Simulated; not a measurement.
CuO: the effect of target pressure

The system is CuO.

```
Cu O
1.0
     4.16094    0.00000    0.00000
     0.00000    4.16094    0.00000
     0.00000    0.00000    3.88764
Cu O
3 3
Direct
  0.50000 0.00000 0.50000
  0.00000 0.50000 0.50000
  0.00000 0.00000 0.00000
  0.00000 0.00000 0.50000
  0.50000 0.00000 0.00000
  0.00000 0.50000 0.00000
```

Measurements of this composition are mostly on another form, of space group No. 15.

Alike in all runs:

```yaml
Program: an electronic-structure code
Task: relaxation of cell and atoms
Functional: PBE
Potentials_or_basis: built-in PAW
Cutoff: "420 eV (not typed: the program's choice for these potentials)"
k_mesh: 7 × 7 × 7
Occupations: fermi-dirac, width 0.05 eV
Spin: no spin polarisation
```

Each run relaxes the cell or the atoms first.

Q: One run gave: relaxed volume 9.58 Å³/atom. Which target pressure did it use?
A. 10 GPa
B. 30 GPa
C. 5 GPa
D. 2 GPa
E. 20 GPa

A: B.

```csv
target pressure,relaxed volume (Å³/atom)
0 GPa,11.48
2 GPa,11.24
5 GPa,10.95
10 GPa,10.57
20 GPa,10.00
30 GPa,9.58
```

Caveats: the plane-wave basis is chosen anew once the cell has moved, so the energies of steps on either side of that aren't comparable; an odd number of electrons without spin polarisation forces a metal; a magnetic or distorted state may lie lower; the run has no spin polarisation.

Cost: 6 timed runs behind this (PBE cell relaxation; inputs of 6 atoms) took 20 to 36 s of wall time each (median 34 s), on 2 threads of Arm Neoverse V1. Launch command: `dft run input.yaml --threads 2 --pin off --max-ram 5632MiB --backend cpu --events-out ev --progress --plain --runs-dir out`. The hosts were shared with other jobs. The program was a development build.
